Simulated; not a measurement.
Crystal: ScF3.

```
Sc F
1.0
     4.01245    0.00000    0.00000
     0.00000    4.01245    0.00000
     0.00000    0.00000    4.01245
Sc F
1 3
Direct
  0.00000 0.00000 0.00000
  0.00000 0.00000 0.50000
  0.00000 0.50000 0.00000
  0.50000 0.00000 0.00000
```

Base run:

```yaml
Program: an electronic-structure code
Functional: r2SCAN0
Potentials_or_basis: built-in PAW
Cutoff: "500 eV (not typed: the program's choice for these potentials)"
k_mesh: 4 × 4 × 4
Occupations: fermi-dirac, width 0.05 eV
Spin: no spin polarisation
```

Its results: band gap on the k mesh 10.19 eV, indirect (least direct gap 10.70 eV); pressure 0.3 GPa.

Task: The run is repeated on the same cell with these changes: functional from r2SCAN0 to HF; cutoff from 500 eV (not typed: the program's choice for these potentials) to 420 eV (not typed: the program's choice for these potentials). What comes out?

Result: Band gap on the k mesh 19.04 eV, indirect (least direct gap 19.55 eV); pressure 4.1 GPa.

Caveats: the PAW data sets come from PBE, with cores solved anew for the run's functional, which leaves a small shift of forces and pressure; the thresholds are loose for stress.

Wall-clock times with 4 atoms in the input: HF band structure, 4.9 min; r2SCAN0 band structure, 5.8 min. They ran on 2 threads of Intel Xeon at 2.5 GHz (Skylake/Cascade Lake). The times give a sense of scale, and aren't a controlled comparison. The hosts were shared, and the program was a development build.
